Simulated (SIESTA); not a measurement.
The system is InP.

```
In P
1.0
     4.16811    0.00000    0.00000
    -2.08406    3.60969    0.00000
     0.00000    0.00000    6.83999
In P
2 2
Direct
  0.33333 0.66667 0.00020
  0.66667 0.33333 0.50020
  0.33333 0.66667 0.37480
  0.66667 0.33333 0.87480
```

Measurements of this composition are mostly on another form, of space group No. 216.

Base run:

```yaml
Program: SIESTA 5.4.2
Functional: PBE
Potentials_or_basis: PseudoDojo 0.4 standard (PBE files)
Basis: SZ (energy shift 0.002 Ry; radii capped at 9.5 bohr)
Grid_cutoff: 500 Ry
Energy_shift: 0.002 Ry
k_mesh: 7 × 7 × 4
Occupations: fermi-dirac, width 0.05 eV
Spin: no spin polarisation
```

Its results: band gap on the k mesh 0.89 eV, direct; pressure 5.9 GPa; largest force 0.025 eV/Å.

**Question.** The run is repeated on the same cell with these changes: basis from SZ (energy shift 0.002 Ry; radii capped at 9.5 bohr) to DZ (energy shift 0.01 Ry); energy shift from 0.002 Ry to 0.01 Ry. What comes out?

**Answer.** Band gap on the k mesh 0.84 eV, direct; pressure 2.3 GPa; largest force 0.031 eV/Å.

Caveats: the basis has no polarisation orbitals; spin-orbit coupling is left out, which moves the levels of the heavy elements; the basis of atomic orbitals isn't converged, which shifts pressures, moduli and gaps; semicore shells carry a single zeta, which can move pressures by several GPa and volumes by a few percent (some runs).

Run times: of two timed runs behind this (PBE band structure; inputs of 4 atoms), the shorter took 40 s of wall time and the longer 45 s, on one thread of Intel Xeon at 2.5 GHz (Skylake/Cascade Lake). The hosts were shared with other jobs.
